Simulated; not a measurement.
# Na2S: one contact scaled

One table from this session's results is given with a row withheld; the runs are named, their logs left out.

Program: an electronic-structure code. Level of theory: DFT, r2SCAN, PAW with the program's default frozen-core files, scalar-relativistic. These are calculated values, not measurements.

1 further run of the same task is left out (it didn't finish).

### The starting structure

Symmetry: Fm-3m, No. 225, cubic system. Conventional cell: a = 6.498 Å, b = 6.498 Å, c = 6.498 Å, α = 90.00°, β = 90.00°, γ = 90.00°. Na (site symmetry -43m) has 4 S at 2.81 Å as nearest neighbours. Around S (site symmetry m-3m) lie 8 Na at 2.81 Å.

Structure file:

```
Na S
1.0
     0.00000    3.24915    3.24915
     3.24915    0.00000    3.24915
     3.24915    3.24915    0.00000
Na S
2 1
Cartesian
  1.6246 1.6246 1.6246
  4.8737 4.8737 4.8737
  0.0000 0.0000 0.0000
```

Atoms are numbered in the order of the input: Na1, Na2, S3.

The first run:

File input.yaml:

```yaml
crystal:
  lattice:
    - [0.0, 3.2491544893, 3.2491544893]
    - [3.2491544893, 0.0, 3.2491544893]
    - [3.2491544893, 3.2491544893, 0.0]
  atoms:
    - { symbol: Na, position: [0.25, 0.25, 0.25] }
    - { symbol: Na, position: [0.75, 0.75, 0.75] }
    - { symbol: S, position: [0.0, 0.0, 0.0] }
kpoints:
  mp_grid: { grid: [6, 6, 6] }
scf:
  occupations: { method: fermi_dirac, width: 0.03 }
hamiltonian:
  xc: r2scan
  pseudopotentials: { kind: paw }
output:
  forces: true
  stress: true
  eigenvalues: true
  efg: { contact_densities: true }
  populations: true
```

The run is started by

```bash
$ dft run input.yaml --threads 1 --pin off --max-ram 3072MiB --backend cpu --events-out ev --progress --plain --runs-dir out
```

Steps of the session up to this table: Shortest bond scaled by 1, PAW; Shortest bond scaled by 1.1, PAW; Shortest bond scaled by 0.82, PAW; Shortest bond scaled by 0.64, PAW; Shortest bond scaled by 0.58, PAW; Shortest bond scaled by 0.58, PAW (cutoff 600 eV).

One table of the session follows, with a row left open; its other results are not shown here.

```
             method  length (Å)  F from the given length (eV/cell)  force along the bond (eV/Å)  pressure (GPa)  gap on the k mesh (eV)  largest force (eV/Å)
                PAW       1.632                              7.199                       23.932           29.83                    1.62                23.998
                PAW       1.801                              4.010                       14.458           19.31                    2.32                14.489
                PAW       2.307                              0.476                        2.477            3.18                    3.05                 2.506
                PAW       2.814                              0.000                        0.000            0.19                    3.11                 0.000
                PAW       3.095                                  ?                            ?               ?                       ?                     ?
PAW (cutoff 600 eV)       1.632                                  –                       23.932           29.83                    1.62                23.997
```

Q: Estimate the row for PAW, 3.095 from the others.

The run gave: F from the given length (eV/cell): 0.072; force along the bond (eV/Å): -0.473; pressure (GPa): 0.68; gap on the k mesh (eV): 3.04; largest force (eV/Å): 0.566.

Timing: 6 timed runs behind this (inputs of 3 atoms) needed 2.6 to 5.6 s of wall time each (median 5.3 s), on one thread of Intel Xeon 6975P-C (Granite Rapids). The hosts were shared, so the times are rough. The program was a development build.
